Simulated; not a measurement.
**SrAgAs: the cell at several levels of theory**

One table from this session's results is given with a row withheld; the runs are named, their logs left out.

Program: an electronic-structure code. PAW datasets, plane waves, zero pressure. Calculated at 0 K for a non-magnetic cell.

**The structure to begin with**

The symmetry is P6_3/mmc (No. 194, hexagonal); a = 4.529 Å, c = 8.291 Å in the conventional setting, 24.55 Å³ an atom. Around Sr lie 6 Ag at 3.34 Å and 6 As at 3.34 Å; around Ag lie 3 As at 2.61 Å and 6 Sr at 3.34 Å; around As lie 3 Ag at 2.61 Å and 6 Sr at 3.34 Å.

The structure in full:

```
Sr Ag As
1.0
     4.52900    0.00000    0.00000
    -2.26450    3.92223    0.00000
     0.00000    0.00000    8.29100
Sr Ag As
2 2 2
Direct
  0.00000 0.00000 0.00000
  0.00000 0.00000 0.50000
  0.33333 0.66667 0.75000
  0.66667 0.33333 0.25000
  0.33333 0.66667 0.25000
  0.66667 0.33333 0.75000
```

The first run:

The input, input.yaml:

```yaml
crystal:
  lattice:
    - [4.529, 0.0, 0.0]
    - [-2.2645, 3.9222290537, 0.0]
    - [0.0, 0.0, 8.291]
  atoms:
    - { symbol: Sr, position: [0.0, 0.0, 0.0] }
    - { symbol: Sr, position: [0.0, 0.0, 0.5] }
    - { symbol: Ag, position: [0.3333333333, 0.6666666667, 0.75] }
    - { symbol: Ag, position: [0.6666666667, 0.3333333333, 0.25] }
    - { symbol: As, position: [0.3333333333, 0.6666666667, 0.25] }
    - { symbol: As, position: [0.6666666667, 0.3333333333, 0.75] }
kpoints:
  mp_grid: { grid: [6, 6, 4] }
hamiltonian:
  xc: pbe
scf:
  occupations: { method: fermi_dirac, width: 0.02 }
relax:
  f_tol: 0.005
  cell: {}
output:
  write_density: true
  write_potential: true
  elf: true
  volumetric_format: npy
```

The run is started by

```bash
dft run input.yaml --threads 2 --pin off --max-ram 29491MiB --backend cpu --events-out ev --progress --plain --runs-dir out
```

Steps of the session up to this table: Relaxation with PBE; r2SCAN: cell and atoms; PBEsol: cell and atoms; LDA: cell and atoms.

One table of the session follows, with a row left open; its other results are not shown here.

| level | a (Å) | c (Å) | volume (Å³/atom) |
| --- | --- | --- | --- |
| PBE | 4.569 | 8.455 | 25.473 |
| r2SCAN | 4.538 | 8.376 | 24.900 |
| PBEsol | 4.488 | 8.273 | 24.057 |
| LDA | ? | ? | ? |

**Question.** Estimate the row for LDA.

The run gave: a (Å): 4.437; c (Å): 8.146; volume (Å³/atom): 23.143. In the column «a (Å)» it is the lowest.

What this shows: The first relaxation changed the volume by +3.8 % from the start. LDA gives the smallest cell and PBE the largest; they differ by 10.1 % in volume, a mean of 3.2 % in length.

Wall times with 6 atoms in the input: PBE relaxation, 15 s; PBEsol relaxation, 24 s; r2SCAN relaxation, 25 s; LDA relaxation, 28 s. They ran on 2 threads of AMD EPYC 7R13 (Zen 3). The times give a sense of scale, and aren't a controlled comparison. The hosts were shared, so the times are rough. The program was a development build.
